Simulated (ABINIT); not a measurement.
# CaSe (Fm-3m) in ABINIT: notebook

The runs below take CaSe through band structure, equation of state, with TB-mBJ, LDA, r2SCAN.

Everything below comes from runs of ABINIT 10.8.3 (patched build). Logs are shortened: lines on timing, memory, paths and dates and some standing lists are left out, and cuts for length are marked. The log counts tension as positive stress, the text compression.

**Measured values to compare with.**

A printed reference work, monograph, original work of 1988 reports, for a bulk crystal of CaSe at 2 K: band gap 3.85 eV (indirect).

The results are compared with them further down.

**1. The crystal as given**

The structure is cubic, space group Fm-3m (No. 225). The conventional cell has a = 5.912 Å, b = 5.912 Å, c = 5.912 Å, α = 90.00°, β = 90.00°, γ = 90.00°. Se (site symmetry m-3m) has 6 Ca at 2.96 Å as nearest neighbours. Around Ca (site symmetry m-3m) lie 6 Se at 2.96 Å.

**2. Band structure, TB-mBJ**

File run.abi:

```
# Datasets: ground state, then fixed potential
ndtset 2

# Pseudopotentials
pp_dirpath "./"
pseudos "Se.LDA_PW-JTH.xml, Ca.LDA_PW-JTH.xml"

# Structure
acell 4.1804152904 4.1804152904 4.1804152904 Angstrom
rprim
     0.0000000000     0.7071067812     0.7071067812
     0.7071067812     0.0000000000     0.7071067812
     0.7071067812     0.7071067812     0.0000000000
ntypat 2
znucl 34 20
natom 2
typat 1 2
xred
     0.5000000000     0.5000000000     0.5000000000
     0.0000000000     0.0000000000     0.0000000000

# Plane-wave basis
ecut 23.0
pawecutdg 45.0

# Exchange and correlation
ixc -208012
usekden 1
pawxcdev 0

# Bands and occupations
occopt 3
tsmear 0.05 eV

# SCF cycle
nstep 100
diemix 0.3
optforces 0
optstress 0

# Output
iomode 3
prtwf 0
prteig 0
prtebands 0
enunit 1
prtden1 1
prtkden1 1

# Dataset 1
kptopt1 1
ngkpt1 8 8 8
nshiftk1 1
shiftk1 0.0 0.0 0.0
nband1 12
tolvrs1 1.0e-7

# Dataset 2: bands along G-X-W-K-G-L-U-W-L-K
iscf2 -2
getden2 1
getkden2 1
nband2 18
nbdbuf2 4
tolwfr2 1.0e-11
kptopt2 -9
ndivsm2 6
prteig2 1
kptbounds2
     0.0000000000     0.0000000000     0.0000000000
     0.5000000000     0.0000000000     0.5000000000
     0.5000000000     0.2500000000     0.7500000000
     0.3750000000     0.3750000000     0.7500000000
     0.0000000000     0.0000000000     0.0000000000
     0.5000000000     0.5000000000     0.5000000000
     0.6250000000     0.2500000000     0.6250000000
     0.5000000000     0.2500000000     0.7500000000
     0.5000000000     0.5000000000     0.5000000000
     0.3750000000     0.3750000000     0.7500000000
```

Potentials or basis: JTH PAW LDA v2.0.

On the command line:

```
> mpirun --bind-to none -np 4 abinit run.abi > log 2>&1
```

run.abo:

```text
.Version 10.8.3 of ABINIT
 DATASET    1 : space group Fm -3 m (#225); Bravais cF (face-center cubic)
================================================================================
 Values of the parameters that define the memory need for DATASET  1.
     intxc =       0    ionmov =       0      iscf =       7    lmnmax =      18
     lnmax =       6     mgfft =      36  mpssoang =       3    mqgrid =    3001
     natom =       2  nloc_mem =       2    nspden =       1   nspinor =       1
    nsppol =       1      nsym =      48    n1xccc =       1    ntypat =       2
    occopt =       3   xclevel =       2
       mpw =        1856          nfft =       46656          nkpt =          29
Pmy_natom=         1
 PAW method is used; the additional fine FFT grid is defined by:
   mgfftf=        48    nfftf =    110592
================================================================================
================================================================================

 DATASET    2 : space group Fm -3 m (#225); Bravais cF (face-center cubic)
================================================================================
 Values of the parameters that define the memory need for DATASET  2.
     intxc =       0    ionmov =       0      iscf =      -2    lmnmax =      18
     lnmax =       6     mgfft =      36  mpssoang =       3    mqgrid =    3001
     natom =       2  nloc_mem =       2    nspden =       1   nspinor =       1
    nsppol =       1      nsym =      48    n1xccc =       1    ntypat =       2
    occopt =       3   xclevel =       2
       mpw =        1868          nfft =       46656          nkpt =         103
Pmy_natom=         1
 PAW method is used; the additional fine FFT grid is defined by:
   mgfftf=        48    nfftf =    110592
================================================================================
================================================================================

--------------------------------------------------------------------------------
------------- Echo of variables that govern the present computation ------------
--------------------------------------------------------------------------------
 -outvars: echo values of preprocessed input variables --------
            acell      7.8998399914E+00  7.8998399914E+00  7.8998399914E+00 Bohr
              amu      7.89600000E+01  4.00780000E+01
           diemix      3.00000000E-01
             ecut      2.30000000E+01 Hartree
           enunit           1
           getden1          0
           getden2          1
          getkden1          0
          getkden2          1
             iscf1          7
             iscf2         -2
                       outvar_i_n : Printing only first  50 k-points.
              ixc     -208012
           jdtset        1    2
                       outvar_i_n : Printing only first  50 k-points.
           kptopt1          1
           kptopt2         -9
         kptrlatt        8    0    0      0    8    0      0    0    8
          kptrlen1     6.31987199E+01
          kptrlen2     3.00000000E+01
            natom           2
            nband1         12
            nband2         18
           nbdbuf1          0
           nbdbuf2          4
           ndtset           2
           ndivsm1          0
           ndivsm2          6
            ngfft          36      36      36
          ngfftdg          48      48      48
             nkpt1         29
             nkpt2        103
            nstep         100
             nsym          48
           ntypat           2
           occopt           3
        optforces           0
        optstress           0
        pawecutdg      4.50000000E+01 Hartree
         pawxcdev           0
        prtebands           0
           prteig1          0
           prteig2          1
          prtkden           1
            prtwf           0
            rprim      0.0000000000E+00  7.0710678120E-01  7.0710678120E-01
                       7.0710678120E-01  0.0000000000E+00  7.0710678120E-01
                       7.0710678120E-01  7.0710678120E-01  0.0000000000E+00
           shiftk1     0.00000000E+00  0.00000000E+00  0.00000000E+00
[... 250 lines left out ...]
  4.38E-12  4.51E-12  6.23E-12  2.93E-12  4.97E-12  2.60E-12  5.83E-12  4.74E-12
  2.84E-12  2.33E-12  7.22E-12  4.44E-12  6.68E-12  8.78E-12  3.97E-09  1.52E-07
  1.82E-07  1.10E-06
 -1.4148E+00 -6.9499E-01 -6.9499E-01 -6.9499E-01 -3.4254E-01  8.5183E-02
  8.5183E-02  8.5183E-02  2.4362E-01  2.4362E-01  2.4362E-01  2.4845E-01
  2.4845E-01  2.6132E-01  5.0136E-01  5.3855E-01  5.3855E-01  5.3855E-01
 Non-SCF case, kpt    2 (  0.02941  0.00000  0.02941), residuals and eigenvalues=
  6.71E-12  5.55E-12  9.98E-12  6.02E-12  7.25E-12  2.14E-12  4.63E-12  7.42E-12
  3.53E-12  2.86E-12  5.68E-12  5.41E-12  8.97E-12  3.26E-12  6.09E-10  2.19E-07
  4.07E-06  1.23E-06
[... 696 lines left out ...]
 Non-SCF case, kpt  102 (  0.38750  0.38750  0.72500), residuals and eigenvalues=
  9.67E-12  9.89E-12  5.75E-12  5.58E-12  3.13E-12  3.67E-12  6.12E-12  1.47E-12
  7.82E-12  9.14E-12  9.20E-12  1.91E-12  7.04E-12  1.42E-12  2.42E-09  3.94E-09
  1.97E-06  1.79E-04
 -1.4146E+00 -6.9706E-01 -6.9671E-01 -6.9564E-01 -3.2042E-01  1.1242E-02
  1.8834E-02  4.6802E-02  2.4038E-01  3.0048E-01  3.0748E-01  3.0963E-01
  3.1200E-01  3.6516E-01  4.4699E-01  4.6139E-01  5.2686E-01  5.6819E-01
 Non-SCF case, kpt  103 (  0.37500  0.37500  0.75000), residuals and eigenvalues=
  2.72E-12  3.23E-12  3.21E-12  6.28E-12  2.87E-12  4.57E-12  6.86E-12  8.31E-12
  9.13E-12  4.50E-12  8.36E-12  5.46E-12  7.92E-12  3.84E-12  8.65E-11  8.11E-11
  1.05E-06  2.13E-05
 -1.4146E+00 -6.9699E-01 -6.9676E-01 -6.9570E-01 -3.2070E-01  1.2675E-02
  1.9701E-02  4.7600E-02  2.3339E-01  3.0202E-01  3.0589E-01  3.0942E-01
  3.1067E-01  3.5852E-01  4.5726E-01  4.6063E-01  5.4228E-01  5.6843E-01

Result for kinetic energy density :

--------------------------------------------------------------------------------
 Total kinetic energy density [Ha/Bohr^3]
)     Maximum=    1.5620E+00  at reduced coord.    0.0000    0.0000    0.0000
)     Minimum=    1.1745E-03  at reduced coord.    0.2500    0.2500    0.2500
   Integrated=    1.3963E+01
--------------------------------------------------------------------------------

--- !ResultsGS
iteration_state: {dtset: 2, }
comment   : Summary of ground state results
lattice_vectors:
- [  0.0000000,   5.5860304,   5.5860304, ]
- [  5.5860304,   0.0000000,   5.5860304, ]
- [  5.5860304,   5.5860304,   0.0000000, ]
lattice_lengths: [   7.89984,    7.89984,    7.89984, ]
lattice_angles: [ 60.000,  60.000,  60.000, ] # degrees, (23, 13, 12)
lattice_volume:   3.4861004E+02
convergence: {deltae:  0.000E+00, res2:  0.000E+00, residm:  9.997E-12, diffor:  0.000E+00, }
etotal    :  -3.82243912E+01
entropy   :   0.00000000E+00
fermie    :   1.44741608E-01
cartesian_stress_tensor: null
pressure_GPa: null
xred      :
- [  5.0000E-01,   5.0000E-01,   5.0000E-01, Se]
- [  0.0000E+00,   0.0000E+00,   0.0000E+00, Ca]
cartesian_forces: null
force_length_stats: {min: null, max: null, mean: null, }
...

 Integrated electronic density in atomic spheres:
 ------------------------------------------------
 Atom  Sphere_radius  Integrated_density
    1        2.21132          4.10922950
    2        1.91415          7.46819377

================================================================================

 ----iterations are completed or convergence reached----

 Mean square residual over all n,k,spin=   50.173E-13; max=  99.971E-13
 reduced coordinates (array xred) for    2 atoms
       0.500000000000      0.500000000000      0.500000000000
       0.000000000000      0.000000000000      0.000000000000

 cartesian coordinates (angstrom) at end:
    1      2.95600000007401     2.95600000007401     2.95600000007401
    2      0.00000000000000     0.00000000000000     0.00000000000000
 length scales=  7.899839991413  7.899839991413  7.899839991413 bohr
              =  4.180415290400  4.180415290400  4.180415290400 angstroms
 Eigenvalues (   eV  ) for nkpt= 103  k points:
 kpt#   1, nband= 18, wtk=  1.00000, kpt=  0.0000  0.0000  0.0000 (reduced coord)
 -38.49918  -18.91154  -18.91154  -18.91154   -9.32107    2.31796    2.31796    2.31796
   6.62925    6.62925    6.62925    6.76074    6.76074    7.11093   13.64267   14.65466
  14.65466   14.65466
 kpt#   2, nband= 18, wtk=  1.00000, kpt=  0.0294  0.0000  0.0294 (reduced coord)
 -38.49912  -18.91230  -18.91177  -18.91177   -9.31462    2.25488    2.30549    2.30549
   6.61309    6.65900    6.65900    6.76581    6.80872    7.17039   13.61558   14.61368
  14.61372   14.72785
 kpt#   3, nband= 18, wtk=  1.00000, kpt=  0.0588  0.0000  0.0588 (reduced coord)
 -38.49894  -18.91455  -18.91244  -18.91244   -9.29566    2.08211    2.26951    2.26951
   6.56582    6.74614    6.74614    6.78089    6.89859    7.38544   13.55251   14.50031
  14.50260   14.92808
 kpt#   4, nband= 18, wtk=  1.00000, kpt=  0.0882  0.0000  0.0882 (reduced coord)
 -38.49866  -18.91812  -18.91353  -18.91353   -9.26525    1.83729    2.21389    2.21389
   6.49086    6.80544    6.88454    6.88454    6.97945    7.76801   13.48161   14.33783
  14.33820   15.24485
 kpt#   5, nband= 18, wtk=  1.00000, kpt=  0.1176  0.0000  0.1176 (reduced coord)
[... 381 lines left out ...]
   6.95326    8.08447    8.28349    8.52988    8.82479   10.07609   11.60313   12.74137
  13.32464   15.63846
 kpt# 101, nband= 18, wtk=  1.00000, kpt=  0.4000  0.4000  0.7000 (reduced coord)
 -38.49261  -18.97372  -18.95293  -18.92779   -8.71331    0.16348    0.60289    1.25622
   6.74388    8.12977    8.32100    8.45277    8.65672   10.05752   11.85090   12.63435
  13.82722   15.67692
 kpt# 102, nband= 18, wtk=  1.00000, kpt=  0.3875  0.3875  0.7250 (reduced coord)
 -38.49246  -18.96808  -18.95837  -18.92944   -8.71921    0.30592    0.51250    1.27356
   6.54098    8.17655    8.36685    8.42548    8.49002    9.93645   12.16321   12.55502
  14.33672   15.46117
 kpt# 103, nband= 18, wtk=  1.00000, kpt=  0.3750  0.3750  0.7500 (reduced coord)
 -38.49237  -18.96593  -18.95971  -18.93087   -8.72659    0.34491    0.53610    1.29526
   6.35097    8.21850    8.32372    8.41962    8.45383    9.75595   12.44270   12.53435
  14.75630   15.46783

== END DATASET(S) ==============================================================
================================================================================

 -outvars: echo values of variables after computation  --------
            acell      7.8998399914E+00  7.8998399914E+00  7.8998399914E+00 Bohr
           etotal1    -3.8224391190E+01
            fcart1     9.9999999999E+99  9.9999999999E+99  9.9999999999E+99
                       9.9999999999E+99  9.9999999999E+99  9.9999999999E+99
            rprim      0.0000000000E+00  7.0710678120E-01  7.0710678120E-01
                       7.0710678120E-01  0.0000000000E+00  7.0710678120E-01
                       7.0710678120E-01  7.0710678120E-01  0.0000000000E+00
           strten1     9.9999999999E+99  9.9999999999E+99  9.9999999999E+99
                       9.9999999999E+99  9.9999999999E+99  9.9999999999E+99
           xangst      2.9560000001E+00  2.9560000001E+00  2.9560000001E+00
                       0.0000000000E+00  0.0000000000E+00  0.0000000000E+00
             xred      5.0000000000E-01  5.0000000000E-01  5.0000000000E-01
                       0.0000000000E+00  0.0000000000E+00  0.0000000000E+00
 Calculation completed.
```

It took 1.9 min on 4 MPI ranks of Arm Neoverse V2, shared host; peak memory 0.52 GiB.

Results:

- Band gap on the k mesh: 2.89 eV, indirect (least direct gap 3.73 eV)
- Band gap along the path: 2.89 eV, indirect (least direct gap 3.73 eV)
- Valence electrons inside the program's atomic spheres: Se 4.11; Ca 7.47

Levels at the corners of the path, in eV from the valence-band top:
```csv
point,band 4,band 5,band 6,band 7,band 8,band 9,band 10,band 11,band 12,band 13
Γ,-21.23,-11.64,0.00,0.00,0.00,4.31,4.31,4.31,4.44,4.44
X,-21.26,-11.11,-2.22,-0.84,-0.84,2.89,5.10,6.06,6.13,6.36
W,-21.26,-11.03,-1.72,-1.72,-1.50,5.01,5.01,5.60,5.84,6.36
K,-21.25,-11.04,-1.97,-1.78,-1.02,4.03,5.90,6.01,6.10,6.14
Γ,-21.23,-11.64,0.00,0.00,0.00,4.31,4.31,4.31,4.44,4.44
L,-21.24,-11.01,-2.88,-1.11,-1.11,5.69,5.91,5.91,5.97,7.50
U,-21.25,-11.04,-1.97,-1.78,-1.02,4.03,5.90,6.01,6.10,6.14
W,-21.26,-11.03,-1.72,-1.72,-1.50,5.01,5.01,5.60,5.84,6.36
L,-21.24,-11.01,-2.88,-1.11,-1.11,5.69,5.91,5.91,5.97,7.50
K,-21.25,-11.04,-1.97,-1.78,-1.02,4.03,5.90,6.01,6.10,6.14
```

Caveat: the constant c of TB-mBJ comes from the pseudo density here, which moves gaps by up to 0.3 eV between sets of potentials; the PAW data sets were made with another functional, which shifts forces and pressure a little.

**3. Equation of state, LDA**

File run.abi:

```
# Datasets: one volume each
ndtset 7
scalecart1 3*0.9795861087
scalecart2 3*0.9864848297
scalecart3 3*0.9932883884
scalecart4 3*1.0000000000
scalecart5 3*1.0066227096
scalecart6 3*1.0131594038
scalecart7 3*1.0196128224

# Pseudopotentials
pp_dirpath "./"
pseudos "Se.LDA_PW-JTH.xml, Ca.LDA_PW-JTH.xml"

# Structure
acell 4.1804152904 4.1804152904 4.1804152904 Angstrom
rprim
     0.0000000000     0.7071067812     0.7071067812
     0.7071067812     0.0000000000     0.7071067812
     0.7071067812     0.7071067812     0.0000000000
ntypat 2
znucl 34 20
natom 2
typat 1 2
xred
     0.5000000000     0.5000000000     0.5000000000
     0.0000000000     0.0000000000     0.0000000000

# Plane-wave basis
ecut 19.0
pawecutdg 38.0

# k points
kptopt 1
ngkpt 8 8 8
nshiftk 1
shiftk 0.0 0.0 0.0

# Exchange and correlation
ixc 7

# Bands and occupations
nband 12
occopt 3
tsmear 0.05 eV

# SCF cycle
nstep 100
tolvrs 1.0e-9

# Output
iomode 3
prtwf 0
prtden 0
prteig 0
prtebands 0
enunit 2
```

Potentials or basis: JTH PAW LDA v2.0.

On the command line:

```
> mpirun --bind-to none -np 4 abinit run.abi > log 2>&1
```

Run time: 24 s. Hardware: 4 MPI ranks of Arm Neoverse V2, shared host; peak memory 0.44 GiB.

The run converged. Its results:

```
Equilibrium volume : 24.29 Å³/atom (rough: see the caveat)
Bulk modulus       : 58 GPa (rough)
```

Energy against volume, from the lowest point:
| volume (Å³/atom) | energy (meV/atom) |
| --- | --- |
| 24.280 | 0.00 |
| 24.796 | 1.84 |
| 25.313 | 7.25 |
| 25.829 | 15.84 |
| 26.346 | 27.27 |
| 26.863 | 41.21 |
| 27.379 | 57.42 |

Caveat: pressures at fixed basis lie under the slope of the energies; the minimum lies near or beyond the end of the volumes run.

**4. Equation of state, r2SCAN**

Changes to run.abi since step 3:

```diff
@@ -12,3 +12,3 @@
 pp_dirpath "./"
-pseudos "Se.LDA_PW-JTH.xml, Ca.LDA_PW-JTH.xml"
+pseudos "Se.GGA_PBE-JTH.xml, Ca.GGA_PBE-JTH.xml"
 
@@ -29,4 +29,4 @@
 # Plane-wave basis
-ecut 19.0
-pawecutdg 38.0
+ecut 23.0
+pawecutdg 45.0
 
@@ -39,3 +39,5 @@
 # Exchange and correlation
-ixc 7
+ixc -497498
+usekden 1
+pawxcdev 0
 
@@ -48,3 +50,3 @@
 nstep 100
-tolvrs 1.0e-9
+tolvrs 1.0e-7
```

Potentials or basis: JTH PAW PBE v2.0.

On the command line:

```
> mpirun --bind-to none -np 4 abinit run.abi > log 2>&1
```

Wall time 2.5 min (4 MPI ranks of Arm Neoverse V2, shared host); peak memory 0.64 GiB.

Results (log left out):

* Equilibrium volume: 26.12 Å³/atom
* Bulk modulus: 51 GPa
* Pressure derivative of the bulk modulus: 4.3

Energy against volume, from the lowest point:
```tsv
volume (Å³/atom)	energy (meV/atom)
24.280	23.29
24.796	11.43
25.313	3.87
25.829	0.13
26.346	0.00
26.863	2.81
27.379	8.58
```

Caveat: pressures at fixed basis lie under the slope of the energies; the PAW data sets were made with another functional, which shifts forces and pressure a little.

**5. Comparison with measurements**

Step 2. Against the measured gap of CaSe, 3.85 eV (indirect; 2 K; a printed reference work, monograph, original work of 1988), the calculated 2.89 eV is off by -0.96 eV. Spin-orbit coupling on Se is left out. The value is that of TB-mBJ, without temperature or zero-point motion.
